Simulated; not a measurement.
## Polymorphs of TiSi

Level of theory: DFT r2SCAN, scalar-relativistic, plane waves, PAW. All cells share a 500 eV cutoff and Γ-centred k meshes spaced at most 0.3 Å⁻¹ (0.19 for metals, 2π included).

These are static lattice energies at zero pressure. Only the structures computed here compete, so a lower one can exist. For metals, differences of a few meV/atom aren't resolved. No run is spin-polarised.

```csv
#,started from,space group,atoms,V (Å³/atom),ΔE (meV/atom),gap on mesh (eV)
1,database cell,Pnma (No. 62),8,14.7,0,0.00
2,database cell,Cmmm (No. 65),2,14.4,267,0.00
3,CuAu (L1_0) type,P4/mmm (No. 123),2,14.3,275,0.00
4,"wurtzite type, changed",P6_3/mmc (No. 194),4,20.6,692,0.00
```

The lowest structure: Space group Pnma (No. 62), orthorhombic, a = 6.502 Å, b = 3.635 Å, c = 4.988 Å. Ti has 7 Si at 2.56–2.75 Å (next Ti at 3.19 Å); Si is coordinated by 2 Si at 2.39 Å and 7 Ti at 2.56–2.75 Å. Its energy against the elements is -0.80 eV/atom. The zero of energy is the lowest elemental structures computed at the same level; no fitted shifts are applied.

```xyz
8
Lattice="6.5016 0.0000 0.0000 0.0000 3.6355 0.0000 0.0000 0.0000 4.9882" Properties=species:S:1:pos:R:3 pbc="T T T"
Ti    4.3951    0.9089    1.8525
Ti    2.1066    2.7266    3.1357
Ti    5.3574    2.7266    4.3466
Ti    1.1442    0.9089    0.6416
Si    3.5362    0.9089    4.2666
Si    2.9655    2.7266    0.7216
Si    6.2163    2.7266    1.7725
Si    0.2853    0.9089    3.2157
```

The second: Space group Cmmm (No. 65), orthorhombic, a = 3.642 Å, b = 4.142 Å, c = 3.811 Å. Ti is coordinated by 4 Si at 2.64 Å, 4 Ti at 2.76 Å and 4 Si at 2.81 Å; around Si lie 4 Ti at 2.64 Å, 4 Si at 2.76 Å and 4 Ti at 2.81 Å.

Timing: 11 of the runs behind this (inputs of 2 to 8 atoms) took 3 s to 5.9 min of wall time each (median 48 s), on 1 to 4 threads of various AMD EPYC, Arm Neoverse and Intel Xeon processors (where recorded). Launch command of the longest: `dft run input.yaml --threads 2 --pin off --max-ram 5120MiB --backend cpu --events-out ev --progress --plain --runs-dir out`. Some hosts were shared, and the program was a development build.
